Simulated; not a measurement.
Input and command of a calculation (plane waves; scalar-relativistic PAW potentials unless the input names others):

```yaml
crystal:
  lattice:
    - [4.2957655503, 0.0, 0.0]
    - [-2.1478827751, 3.7202420952, 0.0]
    - [0.0, 0.0, 5.063718416]
  atoms:
    - { symbol: Sr, position: [0.3333333333, 0.6666666667, -0.0014265357] }
    - { symbol: Ga, position: [0.0, 0.0, 0.5566407712] }
    - { symbol: Ge, position: [0.6666666667, 0.3333333333, 0.4353408545] }
    - { symbol: H, position: [0.0, 0.0, 0.90804491] }
  symmetry: { detect: false }
basis:
  ecutwfc: 420
kpoints:
  mp_grid: { grid: [9, 9, 8] }
hamiltonian:
  xc: pbe
scf:
  occupations: { method: gaussian, width: 0.02 }
output:
  forces: true
  eigenvalues: true
  stress: true
relax:
  adjacent_minimum: "off"
  f_tol: 0.01
  max_steps: 30
  cell: { stress_tol: 0.1, fix: [volume] }
```

```bash
dft run input.yaml --threads 1 --pin off --max-ram 2560MiB --backend cpu --events-out ev --progress --plain --runs-dir out
```

Abridged log:
```
the start keeps a symmetry that the run doesn't impose, so 4 atoms are moved at random by 1.00e-2 Å, to let the relaxation leave a saddle point. relax.escape_saddle: false keeps them in place
Pseudopotentials: kind: paw
Pseudopotential: Sr, paw, valence charge 10, recommended cutoff 420 eV (normal)
Pseudopotential: Ga, paw, valence charge 13, recommended cutoff 420 eV (normal)
Pseudopotential: Ge, paw, valence charge 14, recommended cutoff 420 eV (normal)
Pseudopotential: H, paw, valence charge 1, recommended cutoff 420 eV (normal)
Functional definition: PBE
Crystal: 4 atoms, lattice volume = 80.925 Å³
Basis set: ecut = 420 eV, 1583 PW (Γ), exchange–correlation on 60×60×72 points (8 copies of the dense FFT grid, shifted against one another)
Bands: 23, of which v1, the nominal top of the filled ones, is band 19 counted from 1 (18 counted from 0)
Symmetry: 1 space group operations
k-points: 325 of 648 (time reversal used)
Initial density: superposition of atomic densities (neutral atoms: chi_scale 0, normalization atom), corrected by the library's trained network
Initial wavefunctions: pseudopotential atomic-orbital guess
Functional: x = pbe(κ = 0.804, μ = 0.21951497), c = pbe(β = 0.06672455)
SCF iter   1: F=—  HF=-11640.015552 eV  |F-HF|=—  |Δ(HF+E_count)|=         —  Δρ=2.51e-3  dr2=6.06e-3  ethr=1.77e-3  ⟨swp⟩=7.7  Hψ=40745  notcnv=0
SCF iter   2: F=—  HF=-11640.015095 eV  |F-HF|=—  |Δ(HF+E_count)|=   4.57e-4  Δρ=1.48e-3  dr2=2.15e-3  ethr=1.60e-5  ⟨swp⟩=2.1  Hψ=15605  notcnv=0
SCF iter   3: F=—  HF=-11640.015265 eV  |F-HF|=—  |Δ(HF+E_count)|=   1.70e-4  Δρ=7.67e-4  dr2=3.95e-4  ethr=5.65e-6  ⟨swp⟩=2.1  Hψ=14722  notcnv=0
SCF iter   4: F=—  HF=-11640.014885 eV  |F-HF|=—  |Δ(HF+E_count)|=   3.80e-4  Δρ=1.96e-4  dr2=5.57e-5  ethr=1.04e-6  ⟨swp⟩=2.0  Hψ=13050  notcnv=0
SCF iter   5: F=—  HF=-11640.014860 eV  |F-HF|=—  |Δ(HF+E_count)|=   2.48e-5  Δρ=7.54e-5  dr2=6.21e-6  ethr=1.46e-7  ⟨swp⟩=2.0  Hψ=13325  notcnv=0
SCF iter   6: F=—  HF=-11640.014861 eV  |F-HF|=—  |Δ(HF+E_count)|=   5.36e-7  Δρ=3.54e-5  dr2=1.15e-6  ethr=1.63e-8  ⟨swp⟩=2.0  Hψ=13325  notcnv=0
SCF iter   7: F=—  HF=-11640.014861 eV  |F-HF|=—  |Δ(HF+E_count)|=   1.95e-7  Δρ=1.08e-5  dr2=1.01e-7  ethr=3.03e-9  ⟨swp⟩=2.0  Hψ=13325  notcnv=0
SCF iter   8: F=-11640.014861 eV  HF=-11640.014861 eV  |F-HF|=1.19e-9  |Δ(HF+E_count)|=   8.06e-8  Δρ=1.97e-6  dr2=3.60e-9  ethr=2.63e-10  ⟨swp⟩=4.8  Hψ=30110  notcnv=0
SCF 1 converged in 8 iterations: F = -11640.014861 eV  dr2 = 3.60e-9
relax step   1: F+E_penalty+E_count = -11640.01486091 eV  Δ(F+E_penalty+E_count) = +0.000e0 eV  max|allowed force component| = 6.393e-2 eV/Å  Δτ_max = 0.0000 Å  P = -1.407 GPa  Ω = 80.925 Å³  fix = [volume]  reactions: volume -1.407 GPa (8 SCF iters, dr2 threshold 1.00e-7 eV, accepted)
Initial density: handed on by an earlier stage of this run
Initial wavefunctions: those handed on with the density
   ...
SCF iter   3: F=—  HF=-11640.017075 eV  |F-HF|=—  |Δ(HF+E_count)|=   1.58e-7  Δρ=1.40e-5  dr2=1.73e-7  ethr=1.72e-8  ⟨swp⟩=2.4  Hψ=12008  notcnv=0
SCF iter   4: F=—  HF=-11640.017075 eV  |F-HF|=—  |Δ(HF+E_count)|=   3.98e-8  Δρ=6.57e-6  dr2=2.50e-8  ethr=4.55e-10  ⟨swp⟩=2.0  Hψ=11132  notcnv=0
SCF iter   5: F=-11640.017075 eV  HF=-11640.017075 eV  |F-HF|=1.64e-10  |Δ(HF+E_count)|=   2.28e-8  Δρ=2.25e-6  dr2=3.36e-9  ethr=2.05e-11  ⟨swp⟩=5.1  Hψ=31096  notcnv=0
SCF 5 converged in 5 iterations: F = -11640.017075 eV  dr2 = 3.36e-9
relax step   5: F+E_penalty+E_count = -11640.01707540 eV  Δ(F+E_penalty+E_count) = -4.426e-5 eV  max|allowed force component| = 8.263e-4 eV/Å  Δτ_max = 0.0029 Å  P = -1.214 GPa  Ω = 80.925 Å³  energy of the carried Pulay correction = -3.799e-18 eV  fix = [volume]  reactions: volume -1.214 GPa (5 SCF iters, dr2 threshold 7.80e-9 eV, accepted)
Initial wavefunctions: pseudopotential atomic-orbital guess (no wavefunctions were taken with the density)
SCF iter   1: F=—  HF=-11640.016459 eV  |F-HF|=—  |Δ(HF+E_count)|=         —  Δρ=2.53e-4  dr2=1.11e-6  ethr=6.29e-7  ⟨swp⟩=3.2  Hψ=61624  notcnv=0
SCF iter   2: F=—  HF=-11640.016925 eV  |F-HF|=—  |Δ(HF+E_count)|=   4.66e-4  Δρ=1.28e-4  dr2=2.79e-7  ethr=2.92e-9  ⟨swp⟩=2.3  Hψ=13657  notcnv=0
SCF iter   3: F=—  HF=-11640.017087 eV  |F-HF|=—  |Δ(HF+E_count)|=   1.62e-4  Δρ=9.47e-6  dr2=1.88e-8  ethr=7.34e-10  ⟨swp⟩=2.0  Hψ=13000  notcnv=0
SCF iter   4: F=—  HF=-11640.017088 eV  |F-HF|=—  |Δ(HF+E_count)|=   4.82e-7  Δρ=1.39e-6  dr2=3.44e-10  ethr=4.96e-11  ⟨swp⟩=2.0  Hψ=13324  notcnv=0
SCF iter   5: F=-11640.017088 eV  HF=-11640.017088 eV  |F-HF|=6.73e-11  |Δ(HF+E_count)|=   1.27e-8  Δρ=3.55e-7  dr2=7.14e-11  ethr=1.00e-12  ⟨swp⟩=5.2  Hψ=29013  notcnv=0
SCF 6 converged in 5 iterations: F = -11640.017088 eV  dr2 = 7.14e-11
WARN: the relaxation ended near the 6 symmetry operations of its rattled start. A stable structure does so, and so can a saddle point along a move or strain that wasn't checked. `relax.random_displacement` or `relax.escape_saddle: true` tries the moves, and a distorted `crystal.lattice` a strain
SCF converged after 5 iterations
Free energy (F): -11640.017088 eV
Harris-Foulkes:  -11640.017088 eV  (|F-HF|=6.73e-11)
Internal energy: -11640.017088 eV  (E = F + TS)
E sigma→0 (E₀):  -11640.017088 eV
Fermi energy:    8.248387 eV
--- Forces (eV/Å), atoms counted from 1 ---
  atom   1  Sr     0.00006298     0.00000297     0.00042929
  atom   2  Ga     0.00002027    -0.00003826     0.00022987
  atom   3  Ge    -0.00002843    -0.00001556    -0.00081689
  atom   4  H     -0.00005474     0.00005073     0.00015767
--- Stress (GPa, compression-positive) ---
       -1.215730      -0.000500       0.000819
       -0.000500      -1.217691      -0.000078
        0.000819      -0.000078      -1.206412
  P = ⅓ Tr σ = -1.2133 GPa (-12.133 kbar)
--- Relaxed structure (5 steps of the walk, 4 accepted, 1 SCFs on fresh bases) ---
  F+E_penalty+E_count = -11640.01708782 eV   max|allowed force component| = 8.169e-4 eV/Å   (the final SCF, on the basis selected at the relaxed cell)
  cell:  # Å, volume = 80.9247 Å³
    - [4.28146517, 6.77853599e-6, -5.47845241e-5]
    - [-2.14072671, 3.70794275, 2.01899117e-5]
    - [-6.45783389e-5, -9.80330665e-6, 5.09747949]
  atoms:
    - { symbol: Sr, position: [0.33377842, 0.66759986, 0.00027108] }
    - { symbol: Ga, position: [0.00045053, 0.00094099, 0.55825960] }
    - { symbol: Ge, position: [0.66711658, 0.33427552, 0.43707197] }
    - { symbol: H, position: [0.00045362, 0.00093216, 0.90561312] }
```

Apart from outputs and empty bands, the input differs from a reference run on usual settings in crystal.symmetry: not typed → {"detect": false}. The reference, at the same start, ended its own course with pressure -1.21 GPa, largest force 0.002 eV/Å, gap on the mesh 0.29 eV. This run converged in 38 SCF iterations over all its steps (reference: 37) with an energy at zero smearing within 0.01 meV/atom of the reference's, pressure -1.21 GPa, largest force 0.001 eV/Å, gap on the mesh 0.29 eV.

The run took 4.7 min on 1 thread of Intel(R) Xeon(R) Platinum 8488C (Sapphire Rapids), on a shared host, peak memory 0.8 GiB.